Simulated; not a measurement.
ScCuS$_{2}$: reading a single point

```
S Cu Sc
1.0
     3.75407    0.00000    0.00000
    -3.75407    6.50223    0.00000
     0.00000    0.00000    6.13192
S Cu Sc
4 2 2
Direct
  0.33330 0.33335 0.77600
  0.33330 0.83335 0.77600
  0.66670 0.16665 0.25420
  0.66670 0.66665 0.25420
  0.33330 0.33335 0.41260
  0.33330 0.83335 0.41260
  0.00000 0.00000 0.00000
  0.00000 0.50000 0.00000
```

Single point with r2SCAN, collinear spin. Cutoff 500 eV, PAW datasets, 6×3×3 Γ-centred k mesh, fermi-dirac filling (width 0.0305 eV).

The state carries no moments; the state need not be the lowest.

Task: What is the band gap?

Result: The gap is 1.12 eV, indirect or between spins (the least direct gap found is 1.40 eV).

Task: Describe some of the short contacts.

Result: S–Cu at 2.23 Å: least valence density 0.57 e/Å³ and ELF 0.24 there. S–Sc at 2.57 Å: least valence density 0.34 e/Å³ and ELF 0.23 there. Both are smooth PAW fields, read partly inside the augmentation spheres.

Task: Is the cell too large or too small?

Result: The pressure is -2.6 GPa (compression positive), so with the atoms held at these fractions the cell would first shrink.

Task: Give the Bader charges.

Result: Bader charges in e: Sc +1.85, Cu +0.56, S -1.23 to -1.19. In the mean Sc gives up most and S takes most.

Task: Where is the largest force?

Result: The largest is on Cu5 (and as large on other atoms): 0.32 eV/Å, components (0.00, 0.00, -0.32). It makes 180° with the line to a nearest neighbour, S1 at 2.23 Å, pointing away from it.

Task: Which orbitals make up the band edges?

Result: Within 0.7 eV of the edges, the states project mainly on Cu d (52 %) and S p (40 %) below the gap and on Sc d (81 %) above it.

Origin: a database entry at a rescaled volume. Caveats: the input typed no starting moments.

Cost: the run behind this (8 atoms in its input) needed 1.9 min (wall time) on one thread (processor not recorded). The program was a development build.
